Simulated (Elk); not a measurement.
## Where the states of TiZn lie

```cif
data_structure
_symmetry_space_group_name_H-M 'Pm-3m'
_symmetry_Int_Tables_number 221
_cell_length_a 3.1237
_cell_length_b 3.1237
_cell_length_c 3.1237
_cell_angle_alpha 90.000
_cell_angle_beta 90.000
_cell_angle_gamma 90.000
_cell_volume 30.48
loop_
_atom_site_label
_atom_site_type_symbol
_atom_site_symmetry_multiplicity
_atom_site_Wyckoff_symbol
_atom_site_fract_x
_atom_site_fract_y
_atom_site_fract_z
_atom_site_occupancy
Ti1 Ti 1 b 0.50000 0.50000 0.50000 1
Zn1 Zn 1 a 0.00000 0.00000 0.00000 1
```

The runs use the primitive cell with vectors (3.124, 0.000, 0.000), (0.000, 3.124, 0.000), (0.000, 0.000, 3.124) Å, to which the k mesh refers.

The cell is the one relaxed in the Materials Project (mp-1014230), not relaxed further here; entries there can be hypothetical.

Level of theory: DFT, PBE, all-electron APW+lo, Dirac cores, scalar-relativistic bands in Elk 11.2.3 with local patches.

Settings: a Γ-centred 11×11×11 k mesh, Fermi–Dirac smearing of 0.0816 eV, R·Kmax = 8 on the mean sphere radius, lmax = 10, no spin polarisation; no run of a second program bears this one out, and levels, gaps and moments can depend on Elk's basis and start.

States per eV and cell, averaged over 0.4 eV, from -8.6 to 6.6 eV, with energies (bin centres) from the Fermi level; empty bins are left out. The partial columns, the largest 5 alone, are parts inside the muffin-tin spheres by angular momentum, or the part between the spheres (interstitial), summed over atoms of an element.

```csv
E (eV),total,Zn d,Ti d,interstitial,Zn p,Zn s
-8.5,0.03,0.00,0.00,0.01,0.00,0.01
-8.1,0.11,0.00,0.00,0.06,0.00,0.04
-7.7,0.31,0.10,0.00,0.11,0.00,0.07
-7.4,8.83,7.94,0.07,0.58,0.02,0.14
-7.0,14.25,13.33,0.09,0.62,0.02,0.10
-6.6,3.24,2.97,0.01,0.16,0.01,0.06
-6.2,0.36,0.09,0.01,0.13,0.01,0.08
-5.8,0.38,0.06,0.01,0.16,0.02,0.10
-5.4,0.44,0.05,0.02,0.18,0.02,0.12
-5.0,0.59,0.06,0.03,0.24,0.03,0.17
-4.7,0.72,0.07,0.06,0.29,0.03,0.22
-4.3,0.71,0.06,0.09,0.27,0.03,0.22
-3.9,0.62,0.04,0.12,0.23,0.03,0.18
-3.5,0.46,0.02,0.09,0.18,0.04,0.10
-3.1,0.38,0.01,0.07,0.16,0.05,0.04
-2.7,0.40,0.02,0.07,0.18,0.06,0.03
-2.3,0.61,0.02,0.14,0.26,0.10,0.02
-2.0,1.29,0.04,0.38,0.53,0.22,0.03
-1.6,1.58,0.05,0.51,0.62,0.26,0.03
-1.2,1.28,0.05,0.48,0.47,0.19,0.02
-0.8,1.88,0.08,0.87,0.63,0.21,0.01
-0.4,2.42,0.09,1.37,0.72,0.17,0.00
0.0,1.00,0.03,0.64,0.26,0.05,0.00
0.4,1.96,0.05,1.35,0.43,0.08,0.00
0.7,2.31,0.04,1.67,0.44,0.10,0.00
1.1,2.77,0.06,2.04,0.47,0.12,0.01
1.5,3.30,0.11,2.56,0.48,0.07,0.00
1.9,3.00,0.09,2.41,0.39,0.03,0.01
2.3,1.13,0.03,0.86,0.17,0.02,0.01
2.7,0.43,0.02,0.29,0.08,0.01,0.01
3.1,1.02,0.01,0.74,0.14,0.04,0.04
3.4,1.67,0.01,1.23,0.22,0.10,0.03
3.8,1.17,0.02,0.71,0.22,0.10,0.05
4.2,0.79,0.02,0.39,0.18,0.09,0.06
4.6,0.66,0.02,0.26,0.17,0.08,0.08
5.0,0.60,0.01,0.21,0.15,0.08,0.10
5.4,0.57,0.01,0.22,0.12,0.06,0.13
5.8,0.90,0.02,0.37,0.18,0.08,0.19
6.1,0.99,0.03,0.35,0.24,0.11,0.16
6.5,1.01,0.04,0.30,0.30,0.13,0.10
```

**Question.** Which of the resolved shells contributes most within 0.3 eV of the Fermi level?

**Answer.** Ti d, with 66 % of all states there; Zn p follows with 4 %.

**Question.** Where is the centre of the filled Zn d states between -15 eV and the top of the filled states?

**Answer.** -6.93 eV from the Fermi level.

Run time: the Elk run behind this (2 atoms in its input) took 77 s of wall time on one thread of Arm Neoverse N1. Launch command: `OMP_NUM_THREADS=1 elk`. The host was shared, so the time is rough.
